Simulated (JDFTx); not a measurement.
ThSi2 under changes of volume

One of the cells (19.345 Å³/atom); the others are scaled copies at fixed shape and fractional positions:

```
CELL_PARAMETERS angstrom
3.98500 0.00000 0.00000
-1.99250 3.45111 0.00000
0.00000 0.00000 4.22000
ATOMIC_POSITIONS crystal
Th 0.00000 0.00000 0.00000
Si 0.66667 0.33333 0.50000
Si 0.33333 0.66667 0.50000
```

* Program: JDFTx 1.7.0 (patched build)
* Functional: PBE
* Potentials or basis: unnamed-code-NC-SR-PBE (Th) + PseudoDojo-SR-PBE-0.5-standard (Si)
* Cutoff: 952 eV
* Density cutoff: 7619 eV
* k mesh: 8 × 8 × 6
* Occupations: fermi-dirac, width 0.05 eV
* Spin: no spin polarisation

```tsv
volume (Å³/atom)	energy over the lowest point (meV/atom)	pressure (GPa)
18.572	?	?
18.959	40.94	9.9
19.345	20.77	6.9
19.732	7.40	4.3
20.119	0.00	1.9
```

Q: What does the run at 18.572 Å³/atom give?

A: Energy over the lowest point 68.70 meV/atom; pressure 13.2 GPa.

Worked out: A Birch-Murnaghan fit of order 2 (a polynomial in V^(-2/3)) to the other rows has its minimum at 20.44 Å³/atom, just outside them, with B0 = V·E''(V) = 112 GPa at fixed shape and positions, which overstates the stiffness. It gives 68.49 meV/atom at 18.572 Å³/atom, against the run's 68.70, and -dE/dV = 13.0 GPa, against 13.2.

Energies are extrapolated to zero smearing.

Cost: 5 timed runs behind this (PBE equation of state; inputs of 3 atoms) took 4.1 to 5.5 min of wall time each (median 5.1 min), on one thread of Intel Xeon Platinum 8488C (Sapphire Rapids). Launch command: `jdftx -c 1 -i ThSi2.in -o ThSi2.out`. The hosts were shared with other jobs, which can slow a run.
